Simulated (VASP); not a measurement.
# Ge: molecular dynamics at constant pressure

Ge, Fd-3m (no. 227), 512 atoms in the cell. PBE, molecular dynamics; PAW potentials Ge (PBE set).

Ensemble: NpT; Target temperature (K): 908; Forces from: machine-learned force field; Force field trained on: 32 atoms, 2x2x2 mesh.

## Input

INCAR:
```
SYSTEM = Ge
  ML_LMLFF = .TRUE.
  ML_MODE = run
  IBRION = 0
  ISYM = 0
  ML_OUTBLOCK = 10
  TEBEG = 908
  TEEND = 908
  MDALGO = 3
  ISIF = 3
  LANGEVIN_GAMMA = 5
  LANGEVIN_GAMMA_L = 5
  PMASS = 500
  NSW = 80000
  POTIM = 1.5
  RANDOM_SEED = 781887 0 0
```

KPOINTS:
```
k-points
0
Gamma
  1 1 1
```

POSCAR:
```
Ge
1.0
   22.6312800000      0.0000000000      0.0000000000
    0.0000000000     22.6312800000      0.0000000000
    0.0000000000      0.0000000000     22.6312800000
Ge
512
Direct
    0.0625000000      0.0625000000      0.0625000000
    0.0625000000      0.0625000000      0.3125000000
    0.0625000000      0.0625000000      0.5625000000
    0.0625000000      0.0625000000      0.8125000000
    0.0625000000      0.3125000000      0.0625000000
    0.0625000000      0.3125000000      0.3125000000
    0.0625000000      0.3125000000      0.5625000000
    0.0625000000      0.3125000000      0.8125000000
    0.0625000000      0.5625000000      0.0625000000
    0.0625000000      0.5625000000      0.3125000000
    0.0625000000      0.5625000000      0.5625000000
    0.0625000000      0.5625000000      0.8125000000
    0.0625000000      0.8125000000      0.0625000000
    0.0625000000      0.8125000000      0.3125000000
    0.0625000000      0.8125000000      0.5625000000
    0.0625000000      0.8125000000      0.8125000000
    0.3125000000      0.0625000000      0.0625000000
    0.3125000000      0.0625000000      0.3125000000
    0.3125000000      0.0625000000      0.5625000000
    0.3125000000      0.0625000000      0.8125000000
    0.3125000000      0.3125000000      0.0625000000
    0.3125000000      0.3125000000      0.3125000000
    0.3125000000      0.3125000000      0.5625000000
    0.3125000000      0.3125000000      0.8125000000
    0.3125000000      0.5625000000      0.0625000000
    0.3125000000      0.5625000000      0.3125000000
    0.3125000000      0.5625000000      0.5625000000
    0.3125000000      0.5625000000      0.8125000000
    0.3125000000      0.8125000000      0.0625000000
    0.3125000000      0.8125000000      0.3125000000
    0.3125000000      0.8125000000      0.5625000000
    0.3125000000      0.8125000000      0.8125000000
    0.5625000000      0.0625000000      0.0625000000
    0.5625000000      0.0625000000      0.3125000000
    0.5625000000      0.0625000000      0.5625000000
    0.5625000000      0.0625000000      0.8125000000
    0.5625000000      0.3125000000      0.0625000000
    0.5625000000      0.3125000000      0.3125000000
    0.5625000000      0.3125000000      0.5625000000
    0.5625000000      0.3125000000      0.8125000000
    0.5625000000      0.5625000000      0.0625000000
    0.5625000000      0.5625000000      0.3125000000
    0.5625000000      0.5625000000      0.5625000000
    0.5625000000      0.5625000000      0.8125000000
    0.5625000000      0.8125000000      0.0625000000
    0.5625000000      0.8125000000      0.3125000000
    0.5625000000      0.8125000000      0.5625000000
    0.5625000000      0.8125000000      0.8125000000
    0.8125000000      0.0625000000      0.0625000000
    0.8125000000      0.0625000000      0.3125000000
    0.8125000000      0.0625000000      0.5625000000
    0.8125000000      0.0625000000      0.8125000000
    0.8125000000      0.3125000000      0.0625000000
    0.8125000000      0.3125000000      0.3125000000
    0.8125000000      0.3125000000      0.5625000000
    0.8125000000      0.3125000000      0.8125000000
    0.8125000000      0.5625000000      0.0625000000
    0.8125000000      0.5625000000      0.3125000000
    0.8125000000      0.5625000000      0.5625000000
    0.8125000000      0.5625000000      0.8125000000
    0.8125000000      0.8125000000      0.0625000000
    0.8125000000      0.8125000000      0.3125000000
    0.8125000000      0.8125000000      0.5625000000
    0.8125000000      0.8125000000      0.8125000000
    0.1250000000      0.0000000000      0.1250000000
    0.1250000000      0.0000000000      0.3750000000
    0.1250000000      0.0000000000      0.6250000000
    0.1250000000      0.0000000000      0.8750000000
    0.1250000000      0.2500000000      0.1250000000
[... 391 lines left out ...]
    0.0000000000      0.8750000000      0.1250000000
    0.0000000000      0.8750000000      0.3750000000
    0.0000000000      0.8750000000      0.6250000000
    0.0000000000      0.8750000000      0.8750000000
    0.2500000000      0.1250000000      0.1250000000
    0.2500000000      0.1250000000      0.3750000000
    0.2500000000      0.1250000000      0.6250000000
    0.2500000000      0.1250000000      0.8750000000
    0.2500000000      0.3750000000      0.1250000000
    0.2500000000      0.3750000000      0.3750000000
    0.2500000000      0.3750000000      0.6250000000
    0.2500000000      0.3750000000      0.8750000000
    0.2500000000      0.6250000000      0.1250000000
    0.2500000000      0.6250000000      0.3750000000
    0.2500000000      0.6250000000      0.6250000000
    0.2500000000      0.6250000000      0.8750000000
    0.2500000000      0.8750000000      0.1250000000
    0.2500000000      0.8750000000      0.3750000000
    0.2500000000      0.8750000000      0.6250000000
    0.2500000000      0.8750000000      0.8750000000
    0.5000000000      0.1250000000      0.1250000000
    0.5000000000      0.1250000000      0.3750000000
    0.5000000000      0.1250000000      0.6250000000
    0.5000000000      0.1250000000      0.8750000000
    0.5000000000      0.3750000000      0.1250000000
    0.5000000000      0.3750000000      0.3750000000
    0.5000000000      0.3750000000      0.6250000000
    0.5000000000      0.3750000000      0.8750000000
    0.5000000000      0.6250000000      0.1250000000
    0.5000000000      0.6250000000      0.3750000000
    0.5000000000      0.6250000000      0.6250000000
    0.5000000000      0.6250000000      0.8750000000
    0.5000000000      0.8750000000      0.1250000000
    0.5000000000      0.8750000000      0.3750000000
    0.5000000000      0.8750000000      0.6250000000
    0.5000000000      0.8750000000      0.8750000000
    0.7500000000      0.1250000000      0.1250000000
    0.7500000000      0.1250000000      0.3750000000
    0.7500000000      0.1250000000      0.6250000000
    0.7500000000      0.1250000000      0.8750000000
    0.7500000000      0.3750000000      0.1250000000
    0.7500000000      0.3750000000      0.3750000000
    0.7500000000      0.3750000000      0.6250000000
    0.7500000000      0.3750000000      0.8750000000
    0.7500000000      0.6250000000      0.1250000000
    0.7500000000      0.6250000000      0.3750000000
    0.7500000000      0.6250000000      0.6250000000
    0.7500000000      0.6250000000      0.8750000000
    0.7500000000      0.8750000000      0.1250000000
    0.7500000000      0.8750000000      0.3750000000
    0.7500000000      0.8750000000      0.6250000000
    0.7500000000      0.8750000000      0.8750000000
```

Commands:
```
cat potpaw_PBE.64/Ge/POTCAR > POTCAR
cp ../ML_FF ML_FF
mpirun -np 8 vasp_std > vasp.out
```

## Result

- Mean volume (Å³/atom): 24.689
- Mean temperature of atoms and cell together (K): 902
- Standard error of the mean temperature (K): 1.6
- Relative fluctuation of the kinetic energy: 0.036
- Canonical value of that fluctuation: 0.036
- Bulk modulus from volume fluctuations (GPa): 48
- Force error on the training data (eV/Å): 0.056
- Energy error on the training data (eV/atom): 0.0013

Course of the run:

| Time (fs) | Temperature (K) | Potential energy less the first (meV/atom) | Volume (Å³/atom) |
|---|---|---|---|
| 15 | 705 | 0.0 | 22.730 |
| 9090 | 884 | 77.7 | 24.706 |
| 18165 | 909 | 82.3 | 24.700 |
| 27240 | 889 | 91.5 | 24.797 |
| 37320 | 903 | 83.5 | 24.661 |
| 46395 | 882 | 79.6 | 24.582 |
| 55470 | 874 | 87.2 | 24.728 |
| 64545 | 915 | 79.7 | 24.731 |
| 73620 | 862 | 77.7 | 24.662 |
| 82695 | 954 | 77.3 | 24.675 |
| 92775 | 916 | 84.3 | 24.768 |
| 101850 | 913 | 81.8 | 24.649 |
| 110925 | 868 | 90.6 | 24.655 |
| 120000 | 927 | 83.4 | 24.397 |

REPORT:
```
MDALGO =   3
        LANGEVIN_GAMMA =     5.000
      LANGEVIN_GAMMA_L =     5.000
               SCALING =       0
                 CNEXP =     9.000   14.000
                 PMASS =   500.00000
   LATTICE_CONSTRAINTS =   T T T (X,Y,Z) = 9 degree(s) of freedom
           RANDOM_SEED =            781887                0                0

   original number of atomic DOF:       1536
   number of independent constraints:      0
   number of active DOF:                1536

  Atomic velocities initialized by STEP_tb

  Lattice velocities initialized by STEP_tb

========================================
         MD step No.      10
========================================

   p_b>      0.000     44.352      4.291     48.643

   t_b>    908.000    683.609   4357.749    705.011

  >Energies
                    E_tot             E_pot             E_kin               EPS                ES
   e_b>   -0.22409570E+04   -0.22878891E+04    0.46932116E+02    0.00000000E+00    0.00000000E+00

           RANDOM_SEED =            781887            33990                0

[... steps left out ...]

========================================
         MD step No.   80000
========================================

   p_b>      0.000      1.071      5.255      6.326

   t_b>    908.000    928.713    717.812    927.485

  >Energies
                    E_tot             E_pot             E_kin               EPS                ES
   e_b>   -0.21834412E+04   -0.22451832E+04    0.61742006E+02    0.00000000E+00    0.00000000E+00

           RANDOM_SEED =            781887           203097              247
```

OSZICAR:
```
10 T=   705. E= -.22409570E+04 F= -.22878891E+04 E0= -.22878891E+04  EK= 0.46932E+02 SP= 0.00E+00 SK= 0.00E+00
     20 T=   486. E= -.22368454E+04 F= -.22692294E+04 E0= -.22692294E+04  EK= 0.32384E+02 SP= 0.00E+00 SK= 0.00E+00
     30 T=   622. E= -.22320833E+04 F= -.22735119E+04 E0= -.22735119E+04  EK= 0.41429E+02 SP= 0.00E+00 SK= 0.00E+00
     40 T=   771. E= -.22293900E+04 F= -.22807344E+04 E0= -.22807344E+04  EK= 0.51344E+02 SP= 0.00E+00 SK= 0.00E+00
     50 T=   719. E= -.22262650E+04 F= -.22741454E+04 E0= -.22741454E+04  EK= 0.47880E+02 SP= 0.00E+00 SK= 0.00E+00
     60 T=   577. E= -.22236349E+04 F= -.22620184E+04 E0= -.22620184E+04  EK= 0.38383E+02 SP= 0.00E+00 SK= 0.00E+00
     70 T=   526. E= -.22194638E+04 F= -.22545107E+04 E0= -.22545107E+04  EK= 0.35047E+02 SP= 0.00E+00 SK= 0.00E+00
     80 T=   564. E= -.22150016E+04 F= -.22525159E+04 E0= -.22525159E+04  EK= 0.37514E+02 SP= 0.00E+00 SK= 0.00E+00
     90 T=   625. E= -.22102570E+04 F= -.22518553E+04 E0= -.22518553E+04  EK= 0.41598E+02 SP= 0.00E+00 SK= 0.00E+00
    100 T=   634. E= -.22074480E+04 F= -.22496478E+04 E0= -.22496478E+04  EK= 0.42200E+02 SP= 0.00E+00 SK= 0.00E+00
[... left out ...]
  67690 T=   906. E= -.21845230E+04 F= -.22448277E+04 E0= -.22448277E+04  EK= 0.60305E+02 SP= 0.00E+00 SK= 0.00E+00
  69740 T=   925. E= -.21884588E+04 F= -.22500242E+04 E0= -.22500242E+04  EK= 0.61565E+02 SP= 0.00E+00 SK= 0.00E+00
  71800 T=   917. E= -.21865670E+04 F= -.22476060E+04 E0= -.22476060E+04  EK= 0.61039E+02 SP= 0.00E+00 SK= 0.00E+00
  73850 T=   899. E= -.21870258E+04 F= -.22468734E+04 E0= -.22468734E+04  EK= 0.59848E+02 SP= 0.00E+00 SK= 0.00E+00
  75900 T=   900. E= -.21867469E+04 F= -.22466752E+04 E0= -.22466752E+04  EK= 0.59928E+02 SP= 0.00E+00 SK= 0.00E+00
  77950 T=   857. E= -.21866322E+04 F= -.22436674E+04 E0= -.22436674E+04  EK= 0.57035E+02 SP= 0.00E+00 SK= 0.00E+00
  80000 T=   927. E= -.21834412E+04 F= -.22451832E+04 E0= -.22451832E+04  EK= 0.61742E+02 SP= 0.00E+00 SK= 0.00E+00
```

Limits: the forces come from a machine-learned force field (ML_FF) trained on 32 atoms, 2x2x2 mesh in a run that isn't shown, not from a calculation at each step.

VASP 6.6.1 took 1398 s on 8 cores (Intel Xeon Platinum 8259CL @ 2.50GHz (Skylake/Cascade Lake)), a shared host.
